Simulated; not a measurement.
ZnS (Wurtzite-2H) under changes of volume

One of the cells (19.603 Å³/atom); the others are scaled copies at fixed shape and fractional positions:

```xyz
4
Lattice="3.8110 0.0000 0.0000 -1.9055 3.3004 0.0000 0.0000 0.0000 6.2340" Properties=species:S:1:pos:R:3 pbc="T T T"
Zn    1.9055    1.1001    3.1170
Zn    0.0000    2.2003    0.0000
S     1.9055    1.1001    5.5171
S     0.0000    2.2003    2.4001
```

* Program: an electronic-structure code
* Functional: r2SCAN
* Potentials or basis: all-electron LAPW, scalar-relativistic
* Cutoff: 264 eV (chosen from the basis error)
* Basis error allowed: 0.002 eV/atom
* k mesh: 8 × 8 × 5
* Occupations: fermi-dirac, width 0.05 eV
* Spin: no spin polarisation

```tsv
volume (Å³/atom)	energy over the lowest point (meV/atom)	pressure (GPa)	gap on the mesh (eV)	largest force (eV/Å)
18.427	20.52	5.7	3.13	0.400
18.819	9.07	3.7	3.03	0.370
19.211	?	?	?	?
19.603	0.00	0.2	2.83	0.318
19.995	1.47	-1.3	2.73	0.294
20.387	6.41	-2.7	2.63	0.272
20.779	14.47	-3.9	2.54	0.251
```

Q: What does the run at 19.211 Å³/atom give?

A: Energy over the lowest point 2.39 meV/atom; pressure 1.8 GPa; gap on the mesh 2.93 eV; largest force 0.343 eV/Å.

Worked out: A Birch-Murnaghan fit of order 3 (a polynomial in V^(-2/3)) to the other rows has its minimum at 19.64 Å³/atom with B0 = V·E''(V) = 78 GPa and B' = 4.3 at fixed shape and positions, which overstates the stiffness. It gives 2.39 meV/atom at 19.211 Å³/atom, against the run's 2.39, and -dE/dV = 1.8 GPa, against 1.8. A straight line through the other rows of the gap, of slope -4.94 eV per unit of ln V (its deformation potential), gives 2.93 eV, against the run's 2.93.

Energies are extrapolated to zero smearing.

Run times: 7 timed runs behind this (r2SCAN single point; inputs of 4 atoms) took 26 to 27 s of wall time each (median 27 s), on 2 threads of Arm Neoverse V2. Launch command: `dft run input.yaml --threads 2 --pin off --max-ram 8192MiB --backend cpu --events-out ev --progress --plain --runs-dir out`. The hosts were shared, and the program was a development build.
